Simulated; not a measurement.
**InPt3: enthalpy against pressure**

InPt3, Pm-3m, a = 3.993 Å. The structure is a COD entry; whether it is the stable form wasn't checked. The program: PBEsol, PAW, 420 eV, Γ-centred 10×10×10 mesh on 4 atoms, Gaussian smearing 0.10 eV; no spin polarisation. Cell and atoms are relaxed at each pressure, and no other structure is tried, so the rows at high pressure may lie past a change of phase. y is the enthalpy over the state at zero pressure; there V0 = 15.915 Å³/atom. The pressures are the targets, met within 0.02 GPa.

| P (GPa) | y (eV/atom) |
| --- | --- |
| -3.0 | -0.2999 |
| 0.0 | 0.0000 |
| 3.0 | 0.2960 |
| 8.0 | ? |
| 15.0 | 1.4465 |
| 30.0 | 2.8228 |
| 60.0 | 5.4249 |

Q: Fit y = c1 P + c2 P² + c3 P³ to the other rows, say what c1 and c2 mean, and predict the missing value.

A: Least squares on the rows shown. y = 0.099191 P − 0.00019397 P² + 7.9497×10⁻⁷ P³. Since dH/dP = V, c1 is V0: 0.099191 eV/GPa × 160.2 = 15.890 Å³ against 15.915; c2 = −V0/(2B0) gives B0 = 256 GPa, where a Birch–Murnaghan fit to the volumes of the same runs (not shown) gives 229 GPa: a cubic over this range folds the higher terms into c2. At P = 8.0 the fit asked for gives 0.7815 eV/atom. The run gave 0.7815 eV/atom, the same to the digits shown.

The mesh isn't the same in all rows (10×10×10, 12×12×12). Spin–orbit coupling is left out, which can shift energies with elements as heavy as these.

Timing: 7 of the runs behind this (inputs of 4 atoms) took 7.3 to 42 s of wall time each (median 28 s), on 1 to 4 threads of Arm Neoverse V2. For example: PBEsol cell relaxation, 7.3 s on 4 threads. Launch command of the longest: `dft run input.yaml --threads 1 --pin off --max-ram 2560MiB --backend cpu --events-out ev --progress --plain --runs-dir out`. The hosts were shared, and the program was a development build.
